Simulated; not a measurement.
# TiPd: relaxation of cell and atoms with PBEsol

TiPd:

```
CELL_PARAMETERS angstrom
2.81471 0.00000 0.00000
0.00000 2.81471 0.00000
0.00000 0.00000 3.86576
ATOMIC_POSITIONS crystal
Pd 0.50000 0.50000 0.50000
Ti 0.00000 0.00000 0.00000
```

The cell comes from a database or a generator and needn't be the stable form of this composition.

```json
{
  "Program": "unnamed code",
  "Task": "relaxation of cell and atoms",
  "Functional": "PBEsol",
  "Potentials or basis": "built-in PAW",
  "Cutoff": "420 eV (not typed: the program's choice for these potentials)",
  "k mesh": "9 × 9 × 7",
  "Occupations": "fermi-dirac, width 0.05 eV",
  "Spin": "no spin polarisation"
}
```

```yaml
Relaxed_volume: 14.95 Å³/atom
Relaxed_cell: a = 2.796 Å, b = 2.796 Å, c = 3.824 Å, α = 90.00°, β = 90.00°, γ = 90.00°
Space_group_after_relaxing_to_0.05_Å: P4/mmm (No. 123)
Energy_gained_by_relaxing: 4.7 meV/atom
Ionic_steps: 5
Pressure_after_relaxing: 0.0 GPa
Band_gap_on_the_k_mesh: none (metal or under the smearing width)
```

Step by step:
| step | energy change (eV) | largest force (eV/Å) | volume (Å³) |
| --- | --- | --- | --- |
| 1 | 0.0000 | 0.0000 | 30.63 |
| 2 | -0.0026 | 0.0000 | 29.31 |
| 3 | -0.0095 | 0.0000 | 29.93 |
| 4 | -0.0095 | 0.0000 | 29.91 |
| 5 | -0.0094 | 0.0000 | 29.91 |

Final structure:
```
CELL_PARAMETERS angstrom
2.79649 0.00000 0.00000
0.00000 2.79649 0.00000
0.00000 0.00000 3.82449
ATOMIC_POSITIONS crystal
Pd 0.50000 0.50000 0.50000
Ti 0.00000 0.00000 0.00000
```

Levels at points of the mesh, in eV from the Fermi level:
```
           k point  band 12  band 13  band 14  band 15  band 16  band 17  band 18  band 19
(0.00, 0.00, 0.00)    -2.99    -2.99    -1.89    -0.48     0.68     2.82     2.82     3.10
```

Wall time 3.8 s on 2 threads of Intel(R) Xeon(R) 6975P-C (Granite Rapids), on a shared host, peak memory 0.37 GiB.

Caveat: the plane-wave basis is chosen anew once the cell has moved, so the energies of steps on either side of that aren't comparable; the PAW data sets come from PBE, with cores solved anew for the run's functional, which leaves a small shift of forces and pressure.
